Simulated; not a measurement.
Set up this calculation, as the native input.

| Property | Result |
| --- | --- |
| Task | single point |
| Functional | PBE |
| Potentials or basis | built-in PAW |
| Cutoff | 420 eV (not typed: the program's choice for these potentials) |
| k mesh | 8 × 8 × 5 |
| Occupations | gaussian, width 0.013 eV |
| Spin | collinear spin, ferromagnetic start |
| Starting moments | [2.0, 2.0, 2.0, 2.0, 0.0, 0.0, 0.0, 0.0, 0.0, 0.0, 0.0, 0.0] μB |

Crystal: VO2.

```xyz
12
Lattice="6.0150 -1.8465 0.0000 6.0150 1.8465 0.0000 -1.7804 0.0000 6.1682" Properties=species:S:1:pos:R:3 pbc="T T T"
V    -0.0673    0.0000    4.3177
V    10.3170    0.0000    1.8505
V     1.8563    0.0000    1.6963
V     8.3934    0.0000    4.4719
O     2.0356    0.0000    3.8675
O     8.2141    0.0000    2.3007
O     0.0729    0.0000    2.4981
O    10.1767    0.0000    3.6701
O     1.6321    0.0000    0.0555
O     8.6176    0.0000    6.1127
O     3.8243    0.0000    1.6716
O     6.4254    0.0000    4.4966
```

The input as run:

input.yaml

```yaml
crystal:
  lattice:
    - [6.015, -1.8465, 0.0]
    - [6.015, 1.8465, 0.0]
    - [-1.7803600742, 0.0, 6.1682021697]
  atoms:
    - { symbol: V, position: [0.098, 0.098, 0.7], spin: 2.0 }
    - { symbol: V, position: [0.902, 0.902, 0.3], spin: 2.0 }
    - { symbol: V, position: [0.195, 0.195, 0.275], spin: 2.0 }
    - { symbol: V, position: [0.805, 0.805, 0.725], spin: 2.0 }
    - { symbol: O, position: [0.262, 0.262, 0.627] }
    - { symbol: O, position: [0.738, 0.738, 0.373] }
    - { symbol: O, position: [0.066, 0.066, 0.405] }
    - { symbol: O, position: [0.934, 0.934, 0.595] }
    - { symbol: O, position: [0.137, 0.137, 0.009] }
    - { symbol: O, position: [0.863, 0.863, 0.991] }
    - { symbol: O, position: [0.358, 0.358, 0.271] }
    - { symbol: O, position: [0.642, 0.642, 0.729] }
hamiltonian:
  xc: pbe
  pseudopotentials: { kind: paw }
magnetization:
  spin_polarized: true
kpoints:
  mp_grid: { grid: [8, 8, 5] }
scf:
  occupations: { method: gaussian, width: 0.013 }
output:
  forces: true
  stress: true
  eigenvalues: true
```

Potentials or basis: built-in PAW.

Command:

```console
$ dft run input.yaml --threads 4 --pin off --max-ram 11264MiB --backend cpu --events-out ev --progress --plain --runs-dir out
```

Results of the run:

```json
{
 "Pressure": "4.0 GPa",
 "Largest force": "3.096 eV/Å",
 "Band gap on the k mesh": "none (metal or under the smearing width)",
 "Net moment": "4.00 μB per cell",
 "Absolute moment": "4.91 μB per cell",
 "Site moments": "V +0.92, +0.62; O -0.02, -0.06, -0.07, -0.04 μB"
}
```

Caveat: the pressure holds a Pulay correction of +0.7 GPa for the finite cutoff; semilocal functionals often make such compounds metallic where correlation or magnetic order opens a gap, which also shifts bond lengths; forces of over 1 eV/Å show positions far from the minimum, so gaps and moduli don't describe the material at rest.

Wall time 29 s on 4 threads of Intel(R) Xeon(R) 6975P-C (Granite Rapids), on a shared host, peak memory 1.4 GiB.
